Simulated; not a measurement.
# Cr (P6_3/mmc): further runs

One crystal, Cr, is run at these levels: RPBE, PBEsol; tasks: relaxation of cell and atoms.

Everything below comes from runs of the program. Logs are shortened: lines on timing, memory, paths and dates and some standing lists are left out, and cuts for length are marked.

## 1. Starting point

It takes space group P6_3/mmc (No. 194, hexagonal). The conventional cell has a = 2.714 Å, b = 2.714 Å, c = 4.410 Å, α = 90.00°, β = 90.00°, γ = 120.00°. Around Cr (site symmetry -6m2) lie 12 Cr at 2.71 Å.

This isn't the form of Cr at room conditions, which is bcc.

## 2. Relaxation of cell and atoms, RPBE, collinear spin, ferromagnetic start

Input file input.yaml:

```yaml
crystal:
  lattice:
    - [2.714, 0.0, 0.0]
    - [-1.357, 2.3503929459, 0.0]
    - [0.0, 0.0, 4.41]
  atoms:
    - { symbol: Cr, position: [0.6666666667, 0.3333333333, 0.75], spin: 3.0 }
    - { symbol: Cr, position: [0.3333333333, 0.6666666667, 0.25], spin: 3.0 }
hamiltonian:
  xc: rpbe
  pseudopotentials: { kind: paw }
magnetization:
  spin_polarized: true
kpoints:
  mp_grid: { grid: [11, 11, 6] }
scf:
  occupations: { method: fermi_dirac, width: 0.05 }
output:
  forces: true
  stress: true
  eigenvalues: true
relax:
  f_tol: 0.01
  max_steps: 40
  cell: { stress_tol: 0.05 }
```

Potentials or basis: built-in PAW.

Run with:

```bash
$ dft run input.yaml --threads 2 --pin off --max-ram 5632MiB --backend cpu --events-out ev --progress --plain --runs-dir out
```

What it wrote:

```text
Warning: RAYON_NUM_THREADS=2 ignored (pool sized by the plan → 2); use --threads N
Engine: dft, x86_64-unknown-linux-gnu
Pseudopotentials: kind: paw
Pseudopotential: Cr, paw, valence charge 14, recommended cutoff 420 eV (normal), Cr.paw
Functional definition: RPBE
  parameter kappa = 0.804
  parameter beta = 0.06672455060314922
  exchange = rpbe_x(kappa = kappa, mu = beta*pi^2/3)
  correlation = pbe_c(beta = beta)
Crystal: 2 atoms, lattice volume = 28.131 Å³
Basis set: ecut = 420 eV, 549 PW (Γ), exchange–correlation on 40×40×60 points (8 copies of the dense FFT grid, shifted against one another)
Bands: 21, of which v1, the nominal top of the filled ones, is band 14 counted from 1 (13 counted from 0)
Symmetry: 24 space group operations
Space group: P63/mmc (ITA 194), of the structure as read, at distance tolerance 3.0e-5 Å
Magnetic group: BNS 194.263 (UNI 1493), of the structure as read, at distance tolerance 3.0e-5 Å
k-points: 64 of 726
Non-local potential: Cr, projectors of the file, l = 0: 3, l = 1: 2, l = 2: 3, l = 3: 1
PAW form: soft (Blöchl's): semilocal exchange-correlation on the pseudo side does not see the compensation charge
PAW frozen core: Cr, regenerated for the run's functional, and the local potential with it (the file was generated under x = pbe(κ = 0.804, μ = 0.2195149727645171), c = pbe(β = 0.06672455060314922))
PAW one-centre angular grid: Cr, 590 points (default); XC on 64 Gauss nodes
Initial density: superposition of atomic densities (chi_scale 0.1, normalization cell)
Starting moments: Σ|m| = 6 μB on 2 of 2 sites
Initial wavefunctions: pseudopotential atomic-orbital guess
Functional: x = rpbe, c = pbe(β = 0.06672455060314922)
SCF iter   1: F=—  HF=-6764.527366 eV  |F-HF|=—  |Δ(HF+E_count)|=         —  Δρ=1.42e-1 (↑1.42e-1 ↓4.89e-2)  dr2=7.84e0  dr2_m=9.11e-1  M=4.351 μB ∫|m|=4.351 μB  β_m=0.30  ethr=3.10e-3  ⟨swp⟩=3.6  Hψ=9411  notcnv=0
Mixer restart at iter 1: flushing history
preconditioner: auto → none  [metal: Δε(μ)=0.024 eV  Ē_g=6.073 eV  σ=0.050 eV  W_gap=0.12  n_scr=8 (ndim 8)  ℏωp=24.3 eV  f_vac=0.000  D(μ)=1.57/eV (n_scr^D=22)  sad-step TF]
SCF iter   2: F=—  HF=-6763.287222 eV  |F-HF|=—  |Δ(HF+E_count)|=    1.24e0  Δρ=7.86e-2 (↑7.86e-2 ↓3.20e-2)  dr2=2.55e0  dr2_m=3.39e-1  M=4.316 μB ∫|m|=4.317 μB  β_m=0.47  ethr=3.10e-3  ⟨swp⟩=2.3  Hψ=5937  notcnv=0  defer=81
SCF iter   3: F=—  HF=-6763.031984 eV  |F-HF|=—  |Δ(HF+E_count)|=   2.55e-1  Δρ=1.70e-2 (↑1.70e-2 ↓1.66e-2)  dr2=6.43e-2  dr2_m=4.62e-2  M=4.075 μB ∫|m|=4.080 μB  β_m=0.69  ethr=3.10e-3  ⟨swp⟩=2.5  Hψ=5166  notcnv=0  defer=81
SCF iter   4: F=—  HF=-6763.565738 eV  |F-HF|=—  |Δ(HF+E_count)|=         —  Δρ=7.48e-2 (↑7.48e-2 ↓6.14e-2)  dr2=5.20e-2  dr2_m=1.19e0  M=2.365 μB ∫|m|=2.374 μB  β_m=1.00  ethr=2.29e-4  ⟨swp⟩=2.0  Hψ=5947  notcnv=0  defer=82
Mixer restart at iter 4: flushing history
SCF iter   5: F=—  HF=-6763.360140 eV  |F-HF|=—  |Δ(HF+E_count)|=   2.06e-1  Δρ=2.56e-2 (↑2.56e-2 ↓1.09e-2)  dr2=2.69e-1  dr2_m=1.68e-2  M=2.524 μB ∫|m|=2.528 μB  β_m=0.69  ethr=1.79e-4  ⟨swp⟩=2.6  Hψ=5695  notcnv=0  defer=82
SCF iter   6: F=—  HF=-6763.431934 eV  |F-HF|=—  |Δ(HF+E_count)|=   7.18e-2  Δρ=4.43e-2 (↑4.43e-2 ↓9.20e-3)  dr2=4.31e-1  dr2_m=1.31e-1  M=1.983 μB ∫|m|=1.989 μB  β_m=0.35  ethr=1.79e-4  ⟨swp⟩=2.9  Hψ=6724  notcnv=0  defer=62
SCF iter   7: F=—  HF=-6763.296601 eV  |F-HF|=—  |Δ(HF+E_count)|=   1.35e-1  Δρ=1.83e-2 (↑1.83e-2 ↓5.70e-3)  dr2=4.35e-2  dr2_m=3.40e-2  M=2.138 μB ∫|m|=2.142 μB  β_m=0.64  ethr=1.79e-4  ⟨swp⟩=2.1  Hψ=5703  notcnv=0  defer=82
SCF iter   8: F=-6763.278951 eV  HF=-6763.279552 eV  |F-HF|=6.01e-4  |Δ(HF+E_count)|=   1.70e-2  Δρ=3.86e-3 (↑3.86e-3 ↓2.79e-3)  dr2=3.30e-4  dr2_m=2.82e-3  M=2.093 μB ∫|m|=2.096 μB  β_m=0.87  ethr=1.55e-4  ⟨swp⟩=2.6  Hψ=5105  notcnv=0  defer=83
SCF iter   9: F=-6763.279481 eV  HF=-6763.279469 eV  |F-HF|=1.18e-5  |Δ(HF+E_count)|=   8.28e-5  Δρ=4.91e-4 (↑4.13e-4 ↓4.91e-4)  dr2=8.48e-6  dr2_m=4.78e-5  M=1.966 μB ∫|m|=1.969 μB  β_m=0.94  ethr=1.18e-6  ⟨swp⟩=2.2  Hψ=4543  notcnv=0  defer=83
SCF iter  10: F=-6763.279492 eV  HF=-6763.279494 eV  |F-HF|=2.44e-6  |Δ(HF+E_count)|=   2.49e-5  Δρ=2.98e-4 (↑2.98e-4 ↓2.51e-4)  dr2=1.93e-6  dr2_m=1.88e-5  M=1.978 μB ∫|m|=1.981 μB  β_m=0.97  ethr=3.03e-8  ⟨swp⟩=2.0  Hψ=4601  notcnv=0  defer=83
SCF iter  11: F=-6763.279497 eV  HF=-6763.279498 eV  |F-HF|=5.84e-7  |Δ(HF+E_count)|=   3.78e-6  Δρ=1.44e-4 (↑1.44e-4 ↓1.30e-4)  dr2=1.10e-7  dr2_m=4.80e-6  M=1.971 μB ∫|m|=1.974 μB  β_m=0.98  ethr=6.89e-9  ⟨swp⟩=2.0  Hψ=4541  notcnv=0  defer=83
SCF iter  12: F=-6763.279499 eV  HF=-6763.279499 eV  |F-HF|=2.56e-9  |Δ(HF+E_count)|=   6.41e-7  Δρ=1.17e-5 (↑8.60e-6 ↓1.17e-5)  dr2=2.10e-8  dr2_m=2.05e-8  M=1.965 μB ∫|m|=1.967 μB  β_m=0.99  ethr=3.92e-10  ⟨swp⟩=2.5  Hψ=4803  notcnv=0  defer=83
[... 130 lines left out ...]
relax step   8: F+E_penalty+E_count = -6763.67550838 eV  Δ(F+E_penalty+E_count) = +3.101e-6 eV  max|allowed force component| = 6.939e-18 eV/Å  Δτ_max = 0.0000 Å  P = -0.002 GPa  Ω = 24.340 Å³  energy of the carried Pulay correction = -6.050e-6 eV  (6 SCF iters, dr2 threshold 2.35e-8 eV, accepted)
iter 1 solved again at ethr=1.03e-10 eV; its pass at ethr=3.10e-3 eV (dr2=2.88e-8 eV) is discarded
SCF iter   1: F=—  HF=-6763.675512 eV  |F-HF|=—  |Δ(HF+E_count)|=         —  Δρ=1.17e-6 (↑5.44e-7 ↓1.17e-6)  dr2=4.91e-10  dr2_m=3.53e-11  M=-0.000 μB ∫|m|=0.000 μB  β_m=0.65  ethr=1.03e-10  ⟨swp⟩=3.6  Hψ=18054  notcnv=0
preconditioner: auto → none  [metal: Δε(μ)=0.035 eV  Ē_g=5.554 eV  σ=0.050 eV  W_gap=0.17  n_scr=2 (ndim 8)  ℏωp=26.1 eV  f_vac=0.000  D(μ)=2.52/eV (n_scr^D=36)]
SCF iter   2: F=—  HF=-6763.675512 eV  |F-HF|=—  |Δ(HF+E_count)|=   1.43e-9  Δρ=5.60e-7 (↑5.60e-7 ↓2.70e-7)  dr2=5.04e-11  dr2_m=1.42e-11  M=-0.000 μB ∫|m|=0.000 μB  β_m=0.42  ethr=1.75e-12  ⟨swp⟩=2.0  Hψ=4572  notcnv=0
SCF iter   3: F=—  HF=-6763.675512 eV  |F-HF|=—  |Δ(HF+E_count)|=  3.37e-11  Δρ=3.92e-7 (↑1.65e-7 ↓3.92e-7)  dr2=3.38e-11  dr2_m=1.05e-11  M=-0.000 μB ∫|m|=0.000 μB  β_m=0.71  ethr=1.00e-12  ⟨swp⟩=2.1  Hψ=3347  notcnv=0
SCF iter   4: F=—  HF=-6763.675512 eV  |F-HF|=—  |Δ(HF+E_count)|=  5.07e-10  Δρ=9.99e-8 (↑5.88e-8 ↓9.99e-8)  dr2=1.90e-12  dr2_m=6.33e-13  M=-0.000 μB ∫|m|=0.000 μB  β_m=0.70  ethr=1.00e-12  ⟨swp⟩=2.0  Hψ=3312  notcnv=0
SCF iter   5: F=-6763.675512 eV  HF=-6763.675512 eV  |F-HF|=5.46e-12  |Δ(HF+E_count)|=  6.91e-11  Δρ=1.07e-7 (↑9.53e-8 ↓1.07e-7)  dr2=8.46e-12  dr2_m=1.59e-14  M=-0.000 μB ∫|m|=0.000 μB  ethr=1.00e-12  ⟨swp⟩=3.0  Hψ=8500  notcnv=0
the starting moments were not kept: the SCF closed with an absolute magnetisation of 2.8e-7 μB, where they sum to 6 μB in size (2 sites). That is at most 0.1 of that sum. Measured as dr2_m measures the in/out step, that magnetisation stands 3.7e-14 eV from none, at or under the dr2_threshold of 2.0e-11 eV: it is no larger than a step whose dr2_m would equal this threshold.
SCF 9 converged in 5 iterations: F = -6763.675512 eV  dr2 = 8.46e-12
relax step   9: F+E_penalty+E_count = -6763.67551169 eV  Δ(F+E_penalty+E_count) = -3.310e-6 eV  max|allowed force component| = 4.626e-18 eV/Å  Δτ_max = 0.0000 Å  P = -0.002 GPa  Ω = 24.340 Å³  stress off target by 3.53e-3 GPa  SCF on the basis re-selected at this cell (its energy is not comparable with the rows above)  (5 SCF iters)
basis re-selected at this cell: Δ(F+E_penalty+E_count) = -3.310e-6 eV, ΔP = -0.000 GPa vs the last step (what re-selecting the basis moved, of the pressure what is left beyond the Pulay correction that the steps carried, after the strain that the cell walked since its last selection, with what the two solves' SCF thresholds leave and, on support functions, any second-order correction that the steps lacked; it is no measure of the basis error at this ecutwfc). This SCF's stress stands 3.53e-3 GPa from its target on what of the cell is left free (relax.cell.stress_tol is 5.00e-2 GPa) and its largest allowed force component is 4.63e-18 eV/Å (relax.f_tol is 1.00e-2 eV/Å): within both
SCF converged after 5 iterations
Magnetization: -0.0000 μB (14.0000 up, 14.0000 down)
Absolute magnetization: 0.0000 μB (∫|ρ↑−ρ↓|, with the PAW one-centre terms)
Spin contamination: 0.0000 ħ² per cell (⟨S²⟩ above its minimum at these occupations)
Per-site moments (μB) at R_I (Å): [(-1.1654144304402491e-7, 1.0313038656942328), (-1.1654144299870877e-7, 1.0313038656942328)]
Free energy (F): -6763.675512 eV
Harris-Foulkes:  -6763.675512 eV  (|F-HF|=5.46e-12)
Internal energy: -6763.653425 eV  (E = F + TS)
E sigma→0 (E₀):  -6763.664468 eV
Entropy (-TS):   -0.022087 eV (-11.044 meV/atom)
Fermi energy:    18.262688 eV
--- Per-component energies (eV) ---
  E_band       = -314.199433
  E_kinetic    = 685.574884
  E_local      = -2453.999882  (includes V_loc(G=0)·N_el)
  E_nonlocal   = 155.813635
  E_hartree    = 1066.515655
  E_xc         = -279.788681
  E_vxc        = -356.383030  (∫ρ·V_xc dr)
  E_paw        = -2398.889989  (= ΣΔE_a)
  E_vpaw       = -478.237305  (= ΣTr[D̂ρ^β])
  E_aug_tail   = 0.000768  (compensation charges beyond the density's cutoff)
  E_ewald      = -3538.778261
  E_core_change = -0.101553  (= ΣΔE_core)
  E_smearing   = -0.022087  (= −TS)
  E_closure    = 0.000000  (closes the sum)
  Σ components = -6763.675512   (vs F -6763.675512, Δ=0.00e0)
--- Forces (eV/Å), atoms counted from 1 ---
  atom   1  Cr     0.00000000    -0.00000000     0.00000000
  atom   2  Cr     0.00000000     0.00000000     0.00000000
  max |Σ_I F_I| component: 0.00e0 eV/Å
--- Stress (GPa, compression-positive) ---
       -0.000705       0.000000       0.000000
        0.000000      -0.000705       0.000000
        0.000000       0.000000      -0.003533
  P = ⅓ Tr σ = -0.0016 GPa (-0.016 kbar)
--- Band table (eV; the first three rows and the last of 128) ---
  k-point 0 ↑: bands = ["-53.4598", "-53.3544", "-25.0242", "-24.4138", "-24.2268", "-24.2268", "-24.1692", "-24.1692", "10.7020", "14.2304", "17.0292", "17.8618", "17.9277", "17.9277", "18.2415", "18.2415", "19.3328", "19.3328", "20.3926", "20.3926", "26.0343"]
  k-point 1 ↑: bands = ["-53.4528", "-53.3615", "-24.9843", "-24.4557", "-24.2229", "-24.2229", "-24.1731", "-24.1731", "10.9412", "14.1020", "16.9555", "17.4232", "17.9096", "17.9096", "18.1894", "18.1894", "19.4474", "19.4474", "20.3588", "20.3588", "26.9460"]
  k-point 2 ↑: bands = ["-53.4336", "-53.3809", "-24.8746", "-24.5695", "-24.2124", "-24.2124", "-24.1836", "-24.1836", "11.6204", "13.5652", "16.7792", "16.7986", "17.9004", "17.9004", "18.0695", "18.0695", "19.7178", "19.7178", "20.2385", "20.2385", "29.1056"]
  k-point 63 ↓: bands = ["-53.2392", "-53.2392", "-24.8792", "-24.8792", "-24.7023", "-24.7023", "-24.4881", "-24.4881", "15.6733", "15.6733", "16.4141", "16.4141", "17.1118", "17.1118", "18.6842", "18.6842", "20.4099", "20.4099", "25.6498", "25.6498", "28.1993"]
--- Relaxed structure (7 steps of the walk, 7 accepted, 2 SCFs on fresh bases) ---
  F+E_penalty+E_count = -6763.67551169 eV   max|allowed force component| = 4.626e-18 eV/Å   (the final SCF, on the basis selected at the relaxed cell)
  cell:  # Å, volume = 24.3397 Å³
    - [2.500130583501171, -4.583065793854121e-34, 0.0]
    - [-1.2500652917505855, 2.1651765980904254, 0.0]
    - [0.0, 0.0, 4.496334070170613]
  atoms:
    - { symbol: Cr, position: [0.6666666666666666, 0.3333333333333333, 0.7499999999999999] }
    - { symbol: Cr, position: [0.3333333333333333, 0.6666666666666666, 0.24999999999999997] }
```

Wall time 53 s (2 threads of Intel Xeon at 2.50GHz (Skylake/Cascade Lake), shared host); peak memory 0.38 GiB.

Results:

- Free energy: -6763.6755 eV
- Relaxed volume: 12.17 Å³/atom
- Relaxed cell: a = 2.500 Å, b = 2.500 Å, c = 4.496 Å, α = 90.00°, β = 90.00°, γ = 120.00°
- Space group after relaxing (to 0.05 Å): P6_3/mmc (No. 194)
- Energy gained by relaxing: 198.0 meV/atom
- Ionic steps: 9
- Pressure after relaxing: 0.0 GPa
- Band gap on the k mesh: none (metal or under the smearing width)
- Net moment: 0.00 μB per cell
- Absolute moment: 0.00 μB per cell

Step by step:
| step | energy change (eV) | largest force (eV/Å) | volume (Å³) |
| --- | --- | --- | --- |
| 1 | 0.0000 | 0.0000 | 28.13 |
| 2 | -0.3116 | 0.0000 | 24.54 |
| 3 | -0.3669 | 0.0000 | 23.51 |
| 4 | -0.3953 | 0.0000 | 23.99 |
| 5 | -0.3985 | 0.0000 | 24.29 |
| 6 | -0.3986 | 0.0000 | 24.33 |
| 7 | -0.3960 | 0.0000 | 24.33 |
| 8 | -0.3960 | 0.0000 | 24.34 |
| 9 | -0.3960 | 0.0000 | 24.34 |

Final structure:
```
CELL_PARAMETERS angstrom
2.50013 0.00000 0.00000
-1.25007 2.16518 0.00000
0.00000 0.00000 4.49633
ATOMIC_POSITIONS crystal
Cr 0.66667 0.33333 0.75000
Cr 0.33333 0.66667 0.25000
```

Caveat: the starting moments collapsed, and a magnetic state may lie lower; the plane-wave basis is chosen anew once the cell has moved, so the energies of steps on either side of that aren't comparable; the volume moved by -13 % from the deposited cell, more than functionals usually miss; the PAW data sets come from PBE, with cores solved anew for the run's functional, which leaves a small shift of forces and pressure; the starting moments weren't kept.

## 3. Relaxation of cell and atoms, PBEsol, collinear spin, ferromagnetic start

Edit input.yaml of step 2 so:

```diff
@@ -9,3 +9,3 @@
 hamiltonian:
-  xc: rpbe
+  xc: pbesol
   pseudopotentials: { kind: paw }
```

Potentials or basis: built-in PAW.

Run with:

```bash
$ dft run input.yaml --threads 2 --pin off --max-ram 5632MiB --backend cpu --events-out ev --progress --plain --runs-dir out
```

Wall time 42 s (2 threads of Intel Xeon at 2.50GHz (Skylake/Cascade Lake), shared host); peak memory 0.38 GiB.

Results (log left out):

* Free energy: -6697.5630 eV
* Relaxed volume: 11.48 Å³/atom
* Relaxed cell: a = 2.455 Å, b = 2.455 Å, c = 4.401 Å, α = 90.00°, β = 90.00°, γ = 120.00°
* Space group after relaxing (to 0.05 Å): P6_3/mmc (No. 194)
* Energy gained by relaxing: 373.3 meV/atom
* Ionic steps: 7
* Pressure after relaxing: 0.0 GPa
* Band gap on the k mesh: none (metal or under the smearing width)
* Net moment: 0.00 μB per cell
* Absolute moment: 0.00 μB per cell

Step by step:
```csv
step,energy change (eV),largest force (eV/Å),volume (Å³)
1,0.0000,0.0000,28.13
2,-0.5828,0.0000,24.51
3,-0.7096,0.0000,22.12
4,-0.7414,0.0000,22.77
5,-0.7483,0.0000,23.00
6,-0.7484,0.0000,22.97
7,-0.7465,0.0000,22.97
```

Final structure:
```cif
data_structure
_symmetry_space_group_name_H-M 'P 1'
_symmetry_Int_Tables_number 1
_cell_length_a 2.4548
_cell_length_b 2.4548
_cell_length_c 4.4012
_cell_angle_alpha 90.000
_cell_angle_beta 90.000
_cell_angle_gamma 120.000
_cell_volume 22.97
loop_
_atom_site_label
_atom_site_type_symbol
_atom_site_fract_x
_atom_site_fract_y
_atom_site_fract_z
_atom_site_occupancy
Cr1 Cr 0.66667 0.33333 0.75000 1
Cr2 Cr 0.33333 0.66667 0.25000 1
```

Levels at points of the mesh, in eV from the Fermi level:
Spin up:
| k point | band 11 | band 12 | band 13 | band 14 | band 15 | band 16 | band 17 | band 18 |
| --- | --- | --- | --- | --- | --- | --- | --- | --- |
| (0.00, 0.00, 0.00) | -1.29 | -0.38 | -0.38 | -0.27 | -0.03 | -0.03 | 1.12 | 1.12 |
| (0.00, 0.00, -0.50) | -1.70 | -1.70 | -0.35 | -0.35 | -0.35 | -0.35 | 1.88 | 1.88 |
Spin down:
| k point | band 12 | band 13 | band 14 | band 15 | band 16 | band 17 |
| --- | --- | --- | --- | --- | --- | --- |
| (0.00, 0.00, 0.00) | -0.38 | -0.38 | -0.27 | -0.03 | -0.03 | 1.12 |
| (0.00, 0.00, -0.50) | -1.70 | -0.35 | -0.35 | -0.35 | -0.35 | 1.88 |

Caveat: the volume moved by over 15 %; the starting moments collapsed, and a magnetic state may lie lower; the plane-wave basis is chosen anew once the cell has moved, so the energies of steps on either side of that aren't comparable; the volume moved by -18 % from the deposited cell, more than functionals usually miss; the PAW data sets come from PBE, with cores solved anew for the run's functional, which leaves a small shift of forces and pressure; the starting moments weren't kept.
